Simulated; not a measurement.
## GdAg under changes of volume

One of the cells (24.374 Å³/atom); the others are scaled copies at fixed shape and fractional positions:

```
CELL_PARAMETERS angstrom
3.65300 0.00000 0.00000
0.00000 3.65300 0.00000
0.00000 0.00000 3.65300
ATOMIC_POSITIONS crystal
Gd 0.50000 0.50000 0.50000
Ag 0.00000 0.00000 0.00000
```

| Property | Result |
| --- | --- |
| Program | unnamed code |
| Functional | PBE |
| Potentials or basis | built-in PAW |
| Cutoff | 420 eV (not typed: the program's choice for these potentials) |
| k mesh | 7 × 7 × 7 |
| Occupations | fermi-dirac, width 0.05 eV |
| Spin | collinear spin, ferromagnetic start |
| Starting moments | [7.0, 0.0] μB |

| volume (Å³/atom) | energy over the lowest point (meV/atom) | pressure (GPa) | moment (μB per cell) |
| --- | --- | --- | --- |
| 22.911 | 37.99 | 6.3 | 7.35 |
| 23.399 | 21.61 | 4.6 | 7.34 |
| 23.886 | 10.12 | 3.1 | 7.32 |
| 24.374 | ? | ? | ? |
| 24.861 | 0.00 | 0.5 | 7.30 |
| 25.349 | 0.52 | -0.7 | 7.30 |
| 25.836 | 4.24 | -1.6 | 7.29 |

Q: What does the run at 24.374 Å³/atom give?

A: Energy over the lowest point 3.07 meV/atom; pressure 1.7 GPa; moment 7.31 μB per cell.

Worked out: A Birch-Murnaghan fit of order 3 (a polynomial in V^(-2/3)) to the other rows has its minimum at 25.03 Å³/atom with B0 = V·E''(V) = 58 GPa and B' = 4.4. It gives 3.07 meV/atom at 24.374 Å³/atom, against the run's 3.07, and -dE/dV = 1.6 GPa, against 1.7. A straight line through the other rows of the moment, of slope -0.0205 μB per Å³/atom, gives 7.32 μB, against the run's 7.31.

Energies are extrapolated to zero smearing.

Caveats: without U or exact exchange the f levels are misplaced, which can shift volumes.

Time and hardware: 7 timed runs behind this (PBE single point; inputs of 2 atoms) took 3.2 to 5.8 s of wall time each (median 4.2 s), on 2 threads of Intel Xeon at 2.7 GHz. Launch command: `dft run input.yaml --threads 2 --pin off --max-ram 5120MiB --backend cpu --events-out ev --progress --plain --runs-dir out`. The hosts were shared with other jobs. The program was a development build.
